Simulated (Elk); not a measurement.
# Doping BePd through the nuclear charge of Be

The nuclei carry fractional charges, and the cell as many electrons: an alchemical model of alloying.

The cell is held:

```
cell (Å)
  2.8130 0.0000 0.0000
  0.0000 2.8130 0.0000
  0.0000 0.0000 2.8130
atom  nuclear charge  fractional position
  1  4.00  0.0000 0.0000 0.0000
  2  46.00  0.5000 0.5000 0.5000
```

The cell is entry 9008808 of the Crystallography Open Database, unrelaxed.

All numbers are PBEsol results (scalar-relativistic) from Elk 11.2.3 (with local patches), with a Γ-centred 11×11×11 k mesh, Fermi–Dirac smearing of 0.054 eV, R·Kmax = 7.5, lmax = 8, sphere radii Be 1.74, Pd 2.52 bohr, no spin polarisation. Methods: all-electron APW+lo with Dirac cores.

Elk's basis wasn't converged run by run.

Atom 1 changes charge, and the electrons follow. A fractional atom takes the basis of the next heavier element. The Pd 3d5/2 level counts as depth below the Fermi level (valence top where gapped). N(EF) comes from the interpolated density of states, gaps from the mesh and a band path.

```
                               charges  gap (eV)  N(EF), interpolated DOS (states/eV/atom)  sphere electrons − Z, atom 1  interstitial electrons  Pd 3d5/2 (eV)
                          3.80 (Li–Be)      0.00                                      0.15                             ?                   2.088         323.36
                          3.85 (Li–Be)      0.00                                      0.23                        -1.241                       ?         323.48
                             4.00 (Be)      0.00                                      0.34                        -1.311                   2.176         323.55
host + -0.15 e on a uniform background      0.00                                      0.24                        -1.336                   2.121         323.49
```

**Question.** Fill in "sphere electrons − Z, atom 1" for the row "3.80 (Li–Be)".

**Answer.** -1.216.

**Question.** Give the missing entry: row "3.85 (Li–Be)", column "interstitial electrons".

**Answer.** 2.111.

**Question.** Test the rigid-band picture on the row 3.85 (Li–Be).

**Answer.** It removes 0.15 electrons a cell. With a mean N(EF) of 0.57 states/eV a cell, rigid bands would move the Fermi level by -0.26 eV. The Pd 3d5/2 level deepens by -0.07 eV. The two needn't agree, since the added charge also shifts the potential at the watched atom.

Timing: 4 timed runs behind this (inputs of 2 atoms) needed 13 to 14 s of wall time each, on one thread of Intel Xeon 6975P-C (Granite Rapids). Launch command: `OMP_NUM_THREADS=1 elk`. The machines were shared with other jobs.
